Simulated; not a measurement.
# Sn on a Ga site in GaAs

All numbers below come from DFT LDA, scalar-relativistic, plane waves, PAW. Settings: 420 eV cutoff, 2×2×2 k-mesh, Gaussian smearing of 0.02 eV, collinear spin in charge 0 alone.

Host crystal, relaxed:

```yaml
crystal:
  lattice:
    - [0.00000, 2.80169, 2.80169]
    - [2.80169, 0.00000, 2.80169]
    - [2.80169, 2.80169, 0.00000]
  atoms:
    - { symbol: Ga, position: [0.00000, 0.00000, 0.00000] }
    - { symbol: As, position: [0.75000, 0.75000, 0.75000] }
```

Supercell of 54 atoms, rows in host cell vectors: 0 3 0; 0 0 3; 3 0 0. Atoms relax at the host's cell from a start displaced at random by 0.06 Å near the defect, so other minima may exist. The cell is small, so energies carry finite-size errors of tenths of an eV. The host's Kohn–Sham gap is 0.49 eV. Charged cells are corrected for image charges with the computed static dielectric tensor (mean 15.8) and aligned with the host's potential at far atoms (alignment terms reach 0.11 eV). No band-filling term is added, and the Fermi level counts from the host's valence band top.

Starting moments were lost in some runs.

Defect: Sn on a Ga site set at (0.000, 0.000, 0.000) of the host cell. Before relaxation its nearest neighbours are 4 As at 2.43 Å.

| charge | over the neutral state (eV) | moment (μB) | largest move (Å) | atoms near the site |
| --- | --- | --- | --- | --- |
| +1 | -0.63 | 0.00 | 0.14 | 4 As at 2.57 Å |
| 0 | 0.00 | 0.00 | 0.15 | 4 As at 2.58 Å |

Among the charges computed the stable one is +1 at the valence band top and stays so across the gap. In charge 0 the extra carrier would gain by moving to a band edge of the host, so it isn't bound in the gap. In charge 0 the cell has partly filled bands: a level of the defect may be part filled, the carrier may sit in the host's bands, or levels may cross between the k points, so transitions that involve it are doubtful.

Cost: 3 runs of about 93 core-minutes in all, on Intel Xeon Platinum 8488C (Sapphire Rapids) (shared hosts).